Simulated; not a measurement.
Space group Pm-3m (No. 221). a = 3.090 Å, b = 3.090 Å, c = 3.090 Å, α = 90.00°, β = 90.00°, γ = 90.00°
```
atom site symmetry x y z
  Mg    1a m-3m  0.0000  0.0000  0.0000
  Rh    1b m-3m  0.5000  0.5000  0.5000
```

Equation of state of this MgRh structure (not necessarily the ground state), with shape and atoms relaxed at each volume where symmetry leaves them free. It has no gap at any of these volumes. Computed with DFT r2SCAN, scalar-relativistic, plane waves, PAW.

Plane waves to 500 eV, a k mesh through Γ of 14×14×14 on the computed 2-atom cell and Gaussian smearing (0.10 eV); no spin polarisation.

| V (Å³/atom) | E − E(largest V) (meV/atom) | P (GPa) |
| --- | --- | --- |
| 12.986 | 56.97 | 21.69 |
| 13.429 | 6.81 | 14.84 |
| 13.872 | -25.93 | 9.06 |
| 14.314 | -43.93 | 4.15 |
| 14.757 | -49.46 | 0.00 |
| 15.200 | -44.40 | -3.53 |
| 15.642 | -30.36 | -6.52 |
| 16.233 | 0.00 | -9.81 |

Problem. Fit a third-order Birch–Murnaghan equation to E(V).

Solution. V0 = 14.75 Å³/atom, B0 = 127 GPa, B0' = 4.5.

Wall-clock times with 2 atoms in the input, where recorded: r2SCAN single point (6 runs), 8 to 9.4 s each; r2SCAN cell relaxation, 33 s. They ran on one thread of Arm Neoverse V1. The times give a sense of scale, and aren't a controlled comparison. The hosts were shared with other jobs. The program was a development build.
